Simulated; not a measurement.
How much do the gradients of CaF2 with Ag replacing Ca depend on the method?

Cell: a supercell of CaF2 (fluorite type, Fm-3m) built from a refined structure from the COD, with the ions relaxed around the defect (PBE).

```cif
data_Ca7AgF16
_symmetry_space_group_name_H-M 'Fm-3m'
_symmetry_Int_Tables_number 225
_cell_length_a 10.9240
_cell_length_b 10.9240
_cell_length_c 10.9240
_cell_angle_alpha 90.000
_cell_angle_beta 90.000
_cell_angle_gamma 90.000
loop_
_atom_site_label
_atom_site_type_symbol
_atom_site_symmetry_multiplicity
_atom_site_Wyckoff_symbol
_atom_site_fract_x
_atom_site_fract_y
_atom_site_fract_z
Ag Ag 4 a 0.0000 0.0000 0.0000
Ca2 Ca 24 d 0.2500 0.2500 0.0000
Ca8 Ca 4 b 0.5000 0.5000 0.5000
F9 F 32 f 0.1261 0.1261 0.1261
F12 F 32 f 0.6252 0.3748 0.3748
```

One atom of each set is listed; the run and its k-mesh use a cell of 24 atoms with edges of 7.72, 7.72, 7.72 Å.

First run. Level of theory: DFT, PBE, plane waves and PAW, scalar-relativistic, collinear spin, 420 eV cutoff, Γ-centred 3×3×3 k-points, Fermi–Dirac smearing 0.01 eV. Start moments as typed (μB): 1 on each Ag, none on the rest.

```tsv
site	V_zz (10²¹ V/m²)	η	m (μB)
Ag	0.00	–	0.53
Ca2	0.082	0.51	0.00
F9	4.11	0.00	0.05
F12	0.20	0.00	0.00
```

Second run. The same atoms and settings, except that the functional is r2SCAN and the cutoff is 500 eV.

Task: What does the second run give?

Result: 

```csv
site,V_zz,η,change of V_zz,m (μB)
Ag,0.00,–,0.00,0.56
Ca2,0.074,0.23,-0.01,0.00
F9,4.01,0.00,-0.10,0.05
F12,0.17,0.00,-0.03,0.00
```

The largest change of V_zz is on F9, from 4.11 to 4.01. In per cent, |V_zz| changes by -2 on F (all sites that start above 2). Other sites without a gradient aren't listed.

The defect repeats with the cell of 24 atoms, so it feels its images: sites between two images don't show the values beside a lone defect, and zeros or small values of η there can come from the images' arrangement. The relaxation keeps the site symmetry m-3m of the start, so the impurity can't leave its site; a distortion that would localise the partly filled state isn't explored. The defect cell has no gap above 0.1 eV on its mesh, so the values can hang on the smearing and the k-mesh. Without spin–orbit coupling (the program notes it for Ag) the gradients can shift by some per cent, and by up to a factor of two, as the program warns.
For the second run: The program didn't check the stability of this electronic state in full, so a lower one may lie near.

Run times: of two timed runs behind this (inputs of 24 atoms), the shorter took 79 s of wall time and the longer 2.4 min, on one thread of Arm Neoverse V1. Launch command: `dft run input.yaml --threads 1 --pin off --max-ram 3072MiB --backend cpu --events-out ev --progress --plain --runs-dir out`. The hosts were shared, so the times are rough. The program was a development build.
